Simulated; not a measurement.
This script makes an equation of state with a fit of RbCuF3, space group Pm-3m with the Python package of the program (0.2.0).

Script `rbcuf3.py`:
```python
"""Energy against volume for RbCuF3, with a fit."""

import argparse

import dft as az
import numpy as np
from scipy.optimize import curve_fit

parser = argparse.ArgumentParser(description="Energy against volume for RbCuF3, with a fit.")
parser.add_argument("--xc", required=True, help="exchange-correlation functional")
parser.add_argument("--cutoff", type=float, required=True, help="plane-wave cutoff (eV)")
parser.add_argument("--smearing-width", type=float, required=True, help="smearing width (eV)")
parser.add_argument("--kgrid", type=int, nargs=3, required=True, help="k-point sampling")
args = parser.parse_args()

vectors0 = np.array([
    [4.06999, 0.0, 0.0],
    [0.0, 4.06999, 0.0],
    [0.0, 0.0, 4.06999],
])
sites = [
    ("Rb", [0.5, 0.5, 0.5]),
    ("Cu", [0.0, 0.0, 0.0]),
    ("F", [0.5, 0.0, 0.0]),
    ("F", [0.0, 0.0, 0.5]),
    ("F", [0.0, 0.5, 0.0]),
]


def on_lattice(cell):
    crystal = az.Crystal(lattice=az.Lattice.of(cell))
    for symbol, position in sites:
        crystal = crystal.atom(symbol, position)
    return crystal

def vinet(v, e0, v0, b0, b1):
    eta = (v / v0) ** (1 / 3)
    return e0 + 2 * b0 * v0 / (b1 - 1) ** 2 * (2 - (5 + 3 * b1 * (eta - 1) - 3 * eta) * np.exp(-1.5 * (b1 - 1) * (eta - 1)))

# uniform scaling of the cell
volumes, energies, pressures = [], [], []
for scale in np.linspace(0.9, 1.1, 9):
    cell = vectors0 * scale ** (1 / 3)
    calc = (
        on_lattice(cell).calculation()
        .functional(args.xc)
        .basis(args.cutoff)
        .occupations(az.OccupationsMethod.FERMI_DIRAC, width=args.smearing_width)
        .kpoints(*args.kgrid)
        .stress()
    )
    report = calc.run().report
    volumes.append(abs(np.linalg.det(cell)) / len(sites))
    energies.append(report["free_energy_ev"] / len(sites))
    pressures.append(np.trace(report["stress_gpa"]) / 3)
    print(f"V = {volumes[-1]:8.4f} A^3/atom  F = {energies[-1]:.5f} eV/atom  P = {pressures[-1]:8.3f} GPa")

guess = (min(energies), volumes[int(np.argmin(energies))], 0.5, 4.5)
(e0, v0, b0, b1), _ = curve_fit(vinet, np.array(volumes), np.array(energies), p0=guess, maxfev=20000)
print(f"Vinet fit: V0 = {v0:.4f} A^3/atom, B0 = {160.21766 * b0:.1f} GPa, B1 = {b1:.2f}")
print("largest residual", round(1000 * float(np.abs(vinet(np.array(volumes), e0, v0, b0, b1) - energies).max()), 3), "meV/atom")
```

From its runs, with one value withheld:

| V (Å³/atom) | F less the lowest row shown (meV/atom) |
| --- | --- |
| 12.135 | 92.85 |
| 12.472 | 62.23 |
| 12.810 | 38.78 |
| 13.147 | 21.56 |
| 13.484 | 9.91 |
| 13.821 | 2.94 |
| 14.158 | 0.00 |
| 14.495 | 0.61 |
| 14.832 | ? |

What is the missing energy at 14.832 Å³ an atom?

A third-order Birch-Murnaghan fit, E = E0 + (9 V0 B0 / 16) [(t - 1)³ B' + (t - 1)² (6 - 4t)] with t = (V0/V)^(2/3), through the 8 rows shown gives V0 = 14.261 Å³, B0 = 68.2 GPa, B' = 4.99 and E0 = -0.17 meV. At V = 14.832 Å³, t = 0.97416, and the fit extrapolates to 4.33 meV. The run gave 4.37 meV, a miss of 0.04 meV.

Reading the output:
- The cell holds an odd number of electrons and is run without spin, so a magnetic state may lie lower.
- For a metal this k-point mesh is coarse: on a finer one energies can move by several to tens of meV an atom and pressures by half a GPa or more, differences at one mesh by less.
- Pressure is positive in compression.
- Without a Hubbard U or exact exchange, semilocal functionals often make such 3d compounds metallic or too weakly gapped.
- This cell is a computed structure, which may not be the phase found in nature.
- Timing: 22 s on 1 thread of Intel(R) Xeon(R) Processor @ 2.30GHz (shared host), peak memory 0.59 GiB.
